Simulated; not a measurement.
# Mg across functionals

```xyz
2
Lattice="3.2093 0.0000 0.0000 -1.6046 2.7793 0.0000 0.0000 0.0000 5.2103" Properties=species:S:1:pos:R:3 pbc="T T T"
Mg    0.0000    1.8529    1.3026
Mg    1.6046    0.9264    3.9077
```

Atoms are numbered in the order listed.

The cell is COD entry 9008506, as deposited and not checked against the literature; nothing was relaxed.

One fixed cell is solved with several functionals by LAPW (all electrons), scalar-relativistically. A positive pressure means that the functional wants a larger cell.

The runs use a Γ-centred 12×12×7 k mesh, Fermi–Dirac smearing of 0.05 eV, basis error target 1 meV/atom, no spin polarisation.

```json
{"setting": "PBE", "P (GPa)": "-0.49", "lowest level at Γ above −25 eV, from the valence-band top or, without a gap, the Fermi level (eV)": "-6.83"}
{"setting": "LDA", "P (GPa)": "?", "lowest level at Γ above −25 eV, from the valence-band top or, without a gap, the Fermi level (eV)": "-6.82"}
{"setting": "PBEsol", "P (GPa)": "-1.16", "lowest level at Γ above −25 eV, from the valence-band top or, without a gap, the Fermi level (eV)": "-6.82"}
{"setting": "r²SCAN", "P (GPa)": "-1.14", "lowest level at Γ above −25 eV, from the valence-band top or, without a gap, the Fermi level (eV)": "?"}
```

What belongs in the row "r²SCAN", column "lowest level at Γ above −25 eV, from the valence-band top or, without a gap, the Fermi level (eV)"?

-7.28.

What belongs in the row "LDA", column "P (GPa)"?

-2.49.

Run times: 4 timed runs behind this (inputs of 2 atoms) took 4.8 to 11 s of wall time each, on one thread (processor not recorded). The program was a development build.
